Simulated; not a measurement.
Space group C2/m (No. 12). a = 11.519 Å, b = 3.713 Å, c = 4.864 Å, α = 90.00°, β = 99.54°, γ = 90.00°
```json
{"atom": "Co", "site": "2a", "symmetry": "2/m", "x": "0.0000", "y": "0.0000", "z": "0.0000"}
{"atom": "Co", "site": "2c", "symmetry": "2/m", "x": "0.0000", "y": "0.0000", "z": "0.5000"}
{"atom": "Co", "site": "4i", "symmetry": "m", "x": "0.3028", "y": "0.5000", "z": "0.6730"}
{"atom": "Ge", "site": "4i", "symmetry": "m", "x": "0.3166", "y": "0.5000", "z": "0.1811"}
{"atom": "Ge", "site": "4i", "symmetry": "m", "x": "0.0696", "y": "0.5000", "z": "0.2814"}
```

Equation of state of this CoGe structure (not necessarily the ground state), with shape and atoms relaxed at each volume where symmetry leaves them free. It has no gap at any of these volumes. The calculation used DFT PBEsol, scalar-relativistic, plane waves, PAW.

Plane waves to 420 eV, a k mesh through Γ of 10×10×8 on the computed 8-atom cell and Gaussian smearing (0.10 eV); no spin polarisation.

```
V (Å³/atom) E − E(largest V) (meV/atom) P (GPa)
     11.284                        64.54    28.90
     11.669                         6.88    19.48
     12.054                       -30.15    11.68
     12.438                       -50.27     5.34
     12.823                       -56.61     0.00
     13.208                       -50.93    -4.65
     13.592                       -34.87    -8.61
     14.105                         0.00   -12.95
```

Task: Fit a third-order Birch–Murnaghan equation to E(V).

Result: V0 = 12.82 Å³/atom, B0 = 167 GPa, B0' = 4.6.

Wall-clock times with 8 atoms in the input, where recorded: PBEsol fixed-volume relaxation (5 runs), 2 to 2.6 min each; PBEsol cell relaxation, 2.5 min. They ran on 2 threads of Intel Xeon 6975P-C (Granite Rapids). Launch command: `dft run input.yaml --threads 2 --pin off --max-ram 5120MiB --backend cpu --events-out ev --progress --plain --runs-dir out`. This isn't a like-for-like benchmark. The hosts were shared, and the program was a development build.
